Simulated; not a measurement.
Run this with the DFT code, driven from Python and show what comes out.

Script `soc_li3sb.py`:
```python
"""What spin-orbit coupling does to the bands of Li3Sb."""

import warnings

import dft as az

warnings.simplefilter("ignore", az.DeckWarning)

structure = (
    az.Lattice.fcc(6.573)
    .space_group(225)
    .atom("Li", [0.25, 0.75, 0.75])
    .atom("Li", [0.5, 0.0, 0.0])
    .atom("Sb", [0.0, 0.0, 0.0])
    .primitive()
)

base = (
    structure.calculation()
    .kpoints(4, 4, 4)
    .functional("pbe")
    .occupations(az.OccupationsMethod.FIXED)
    .band_table()
)
for label, variant in (("scalar-relativistic", base), ("spin-orbit", base.spin(soc=True))):
    summary = variant.run(threads=1, pin="off").report
    zero = summary["band_edges_ev"][0] if summary.get("band_edges_ev") else summary["fermi_energy_ev"]
    near = [round(e - zero, 3) for e in summary["eigenvalues_ev"][0] if abs(e - zero) < 4]
    print(label)
    print("  band edges (eV):", [round(e, 3) for e in summary.get("band_edges_ev") or []] or "none reported")
    print("  levels at k =", summary["kpoints_frac"][0], "within 4 eV of the zero:", near)
```

```console
$ python soc_li3sb.py
scalar-relativistic
  band edges (eV): [5.473, 6.168]
  levels at k = [0.0, 0.0, 0.0] within 4 eV of the zero: [-0.0, -0.0, 0.0, 2.216, 2.974, 2.974, 2.974]
spin-orbit
  band edges (eV): [5.673, 6.168]
  levels at k = [0.0, 0.0, 0.0] within 4 eV of the zero: [-0.63, -0.63, -0.0, -0.0, 0.0, 0.0, 2.022, 2.022, 2.769, 2.769, 2.769, 2.769, 2.789, 2.789]
```

What to keep in mind:
- The computed bands are complete only to about 2.8 eV above the Fermi level.
- The structure is a deposited one; some such entries were measured under pressure or heat, so a shift against it needn't be the functional's error alone.
- Gaps and levels are Kohn-Sham values on a finite set of k-points.
- With spin-orbit coupling each level holds one electron and, with inversion or at time-reversal points, comes in pairs; a window in energy can cut a split set.
- The whole script took 3.5 s on 1 thread of Intel(R) Xeon(R) Platinum 8488C (Sapphire Rapids) (shared host), peak memory 0.51 GiB.

(Lines on the test bed's own set-up are left out of the output.)
